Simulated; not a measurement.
# Ga$_{2}$O$_{3}$: from supercell energies to defect levels (Na interstitial)

Computed with DFT PBE, scalar-relativistic, plane waves, PAW. Run with 420 eV cutoff, 2×2×2 k-mesh, shifted by half a step, Gaussian smearing of 0.01 eV, collinear spin in charge 0 alone.

Host crystal, relaxed:

```xyz
10
Lattice="2.5288 1.4600 4.5409 -2.5288 1.4600 4.5409 0.0000 -2.9200 4.5409" Properties=species:S:1:pos:R:3 pbc="T T T"
Ga    0.0000    0.0000   11.6588
Ga    0.0000    0.0000    8.7751
Ga    0.0000    0.0000    1.9638
Ga    0.0000    0.0000    4.8475
O     0.7665    1.5923    5.6761
O     0.9957   -1.4600    5.6761
O    -1.7623   -0.1323    5.6761
O    -0.7665   -1.5923    7.9465
O     1.7623    0.1323    7.9465
O    -0.9957    1.4600    7.9465
```

The Na interstitial was set at (0.000, 0.000, 0.000) of the host cell, in a supercell of 40 sites (402 Å³), relaxed at fixed cell in each charge q. The host's Kohn–Sham gap is 2.40 eV and its static dielectric constant 16.4 (mean). For each charge: the supercell's free energy over the neutral one with q electrons exchanged at the valence band top, F(q) − F(0) + qE_v; the image-charge term; and the term that aligns the potential far from the defect with the host's.

```tsv
q	F(q) − F(0) + qE_v (eV)	image charge (eV)	alignment (eV)
+1	-4.182	0.172	0.325
0	0.000	0.000	0.000
```

Add the terms and find the levels between neighbouring charges, ε(q/q′) = [A(q′) − A(q)]/(q − q′), with and without the two corrections.

A(q): -3.684 eV for +1, 0.000 eV for 0.
| level | corrected (eV over E_v) | uncorrected (eV) |
| --- | --- | --- |
| (+1/0) | 3.68 | 4.18 |

As a check, a point charge in a simple cubic cell of this volume has q²αe²/(2εL) = 0.169 q² eV (e² = 14.40 eV Å, α = 2.837, L = 7.38 Å); the shape of the real cell and the anisotropy of ε can change it somewhat. The term grows as q², so it pushes donor levels down and acceptor levels up. The program doubts the alignment for q = +1, so levels beside it are uncertain by about that term.

Which of these charges is lowest with the Fermi level at the valence band top, at mid-gap and at the conduction band bottom?

The line A(q) + qE_F that lies lowest gives the charge: +1 at E_F = 0.00 eV, +1 at E_F = 1.20 eV, +1 at E_F = 2.40 eV. (+1/0) falls outside this Kohn–Sham gap, so the change of charge isn't reached within it; the real gap is usually wider and may hold a localised level, while a level that comes from a carrier in the host's bands only marks the band edge and moves with it. In charge 0 the cell has partly filled levels, from a carrier spread over the host's bands, a defect level that the small cell broadens into a band, or a degenerate defect level that the symmetric start can't split, so the levels beside it are doubtful. In charge 0 the extra carrier may sit in the host's bands, sampled away from their edge; a term of -1.28 eV would put the level beside it at that edge (it also undoes corrections that don't apply to a spread carrier) and isn't included above. Charges beyond those computed could lie lower near the band edges.

The neutral defect forms at 2.97 eV with atoms taken from and returned to the elements. What are the formation energies at those three Fermi levels, and what share of sites would hold the defect at 1200 K with E_F at mid-gap, if the host still stood at that temperature?

E_f = E_f(0) + A(q) + qE_F = -0.71, 0.49, 1.69 eV. In the dilute limit the share is exp(−E_f/k_BT) = exp(−0.489/0.1034) = 8.8×10⁻³, leaving out degeneracy and vibrational entropy. A negative value marks a Fermi level that can't be reached at these chemical potentials: the defect would form first and pull it back. This is the Na-rich limit; a poorer supply of Na, or a competing compound of it, raises E_f. The small cell and the narrow Kohn–Sham gap leave errors of tenths of an eV or more, which change the share by orders of magnitude.

This form isn't the usual stable structure of the compound.

Time and hardware: 6 of the runs behind this needed 2.2 to 77 s of wall time each (median 22 s), on 1 to 4 threads of Arm Neoverse V2 (where recorded). For example: PBE single point (40 atoms), 3.1 s on 4 threads; PBE relaxation (2 runs, 41 atoms), 16 to 77 s each on 4 threads. Launch command of the longest: `dft run input.yaml --threads 4 --pin off --max-ram 10240MiB --backend cpu --events-out ev --progress --plain --runs-dir out`. The times give a sense of scale, and aren't a controlled comparison. Some machines were shared, so the times are rough. The program was a development build.
